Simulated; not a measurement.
## Rigid cleavage in In$_{3}$GaN$_{4}$

Level of theory: DFT r2SCAN, scalar-relativistic, plane waves, PAW. The runs took a 500 eV cutoff, a Γ-centred 11×11×3 mesh and Gaussian smearing (0.03 eV). No spin polarisation. Energies are free energies at this smearing, counted from the undisturbed cell; pressure is positive in compression.

The undisturbed cell (relaxed at this level; it needn't be the usual structure):

```
CELL_PARAMETERS angstrom
-3.45510 0.00000 0.00000
-1.72755 -2.99221 0.00000
0.00000 0.00000 11.24860
ATOMIC_POSITIONS crystal
In 0.00000 0.00000 0.35670
In 0.33333 0.33333 0.61618
In 0.33333 0.33333 0.09702
Ga 0.00000 0.00000 0.85366
N 0.00000 0.00000 0.68232
N 0.00000 0.00000 0.16483
N 0.33333 0.33333 0.90298
N 0.33333 0.33333 0.42430
```

The cut lies on the cell's a–b face, a (0 0 1) plane (indices in the standard cell, whose axes needn't be the Cartesian ones shown) of area 10.34 Å², between layers 2.18 Å apart. Vector c is lengthened by d along the normal with the atoms' Cartesian places fixed: one unrelaxed cut a cell.

```tsv
d (Å)	energy (J/m²)	traction dE/dd (GPa)	gap on the mesh (eV)
-0.30	?	-99.2	?
-0.15	0.23	-34.6	0.25
0.00	0.00	0.0	0.28
0.25	0.36	24.3	0.15
0.50	1.06	29.8	0.00
0.75	1.80	28.5	0.00
1.00	2.47	24.8	0.00
1.50	3.49	16.2	0.00
2.00	4.12	9.4	0.00
3.00	?	2.3	0.00
4.50	4.78	0.4	0.00
6.00	4.82	?	0.00
```

**Question.** Give the withheld values.

**Answer.** energy (J/m²) at d (Å) = -0.30: 1.19; gap on the mesh (eV) at d (Å) = -0.30: 0.16; energy (J/m²) at d (Å) = 3.00: 4.63; traction dE/dd (GPa) at d (Å) = 6.00: 0.2.

Cost: 12 runs of about 6 core-minutes in all, on Intel Xeon 6975P-C (Granite Rapids) (shared hosts).